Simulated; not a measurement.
**Equation of state of AgO**

Space group F-43m (No. 216). a = 4.816 Å, b = 4.816 Å, c = 4.816 Å, α = 90.00°, β = 90.00°, γ = 90.00°
| atom | site | symmetry | x | y | z |
| --- | --- | --- | --- | --- | --- |
| Ag | 4a | -43m | 0.0000 | 0.0000 | 0.0000 |
| O | 4c | -43m | 0.2500 | 0.2500 | 0.2500 |

The runs use the primitive cell with vectors (0.000, 2.408, 2.408), (2.408, 0.000, 2.408), (2.408, 2.408, 0.000) Å, to which the k mesh refers.

The geometry is COD entry 7109246, unchecked; take it as a test cell.

Methods: DFT, PBEsol, all-electron LAPW, scalar-relativistic; DFT, PBEsol, PAW with the program's default frozen-core files, scalar-relativistic.

For LAPW: a Γ-centred 9×9×9 k mesh, Fermi–Dirac smearing of 0.02 eV, basis error target 0.5 meV/atom, no spin polarisation. PAW takes a cutoff of 420 eV at this cell (files made with PBE, cores remade for this functional). The runs share mesh, smearing and spin set-up. Plane-wave (PAW) pressures include the program's estimate of the Pulay term.

The cell above is scaled evenly, with fractional coordinates and shape held.

```
V/V(cell)  V (Å³/atom)  P, LAPW (GPa)  P, PAW (GPa)  free energy over the lowest listed, PAW (meV/atom)
   0.9400       13.125          22.47         22.42                                               119.9
   0.9600       13.404          18.20         18.15                                                84.5
   0.9800       13.683          14.38         14.33                                                56.3
   0.9900       13.823          12.63         12.58                                                44.7
   1.0000       13.963          10.97         10.92                                                34.3
   1.0100       14.102           9.40          9.35                                                25.6
   1.0200       14.242           7.91          7.86                                                18.0
   1.0400       14.521           5.18          5.13                                                 6.8
   1.0600       14.800           2.74          2.68                                                 0.0
```

Time and hardware: 18 timed runs behind this (inputs of 2 atoms) took 1.8 to 16 s of wall time each (median 11 s), on one thread of Intel Xeon 6975P-C (Granite Rapids). Launch command: `dft run input.yaml --threads 1 --pin off --max-ram 3072MiB --backend cpu --events-out ev --progress --plain --runs-dir out`. The hosts were shared, and the program was a development build.
